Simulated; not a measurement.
PbS: field gradients at two levels of theory

Cell: a Materials Project structure (computed, not necessarily an observed phase), taken as it stands.

Space group Pnma (No. 62); a = 12.0278, b = 4.2250, c = 4.2750 Å.

| site | Wyckoff | site symmetry | x | y | z |
| --- | --- | --- | --- | --- | --- |
| Pb | 4c | .m. | 0.8713 | 0.2500 | 0.1649 |
| S | 4c | .m. | 0.6436 | 0.2500 | 0.1079 |

One atom of each set is listed.

First run. All values are calculated (DFT, PBE, plane waves and PAW, scalar-relativistic, 420 eV cutoff, Γ-centred 3×8×8 k-points, Fermi–Dirac smearing 0.01 eV), not measured.

```tsv
site	V_zz (10²¹ V/m²)	η
Pb	-10.43	0.21
S	-1.23	0.15
```

Second run. The same atoms and settings, except that the functional is r2SCAN and the cutoff is 500 eV.

Question: Given the first result, estimate the second.

Answer: 

| site | V_zz | η | change of V_zz |
| --- | --- | --- | --- |
| Pb | -12.09 | 0.19 | -1.66 |
| S | -1.33 | 0.04 | -0.10 |

The largest change of V_zz is on Pb, from -10.43 to -12.09. In per cent, |V_zz| changes by +16 on Pb, +8 on S (all sites that start above 0.5).

Spin–orbit coupling is left out, which by the program's warning shifts gradients at and beside heavy atoms such as Pb by some per cent, and by up to a factor of two.

Time and hardware: of two timed runs behind this (inputs of 8 atoms), the shorter needed 99 s of wall time and the longer 3.2 min, on one thread of Arm Neoverse N1. Launch command: `dft run input.yaml --threads 1 --pin off --max-ram 3072MiB --backend cpu --events-out ev --progress --plain --runs-dir out`. The hosts were shared, so the times are rough. The program was a development build.
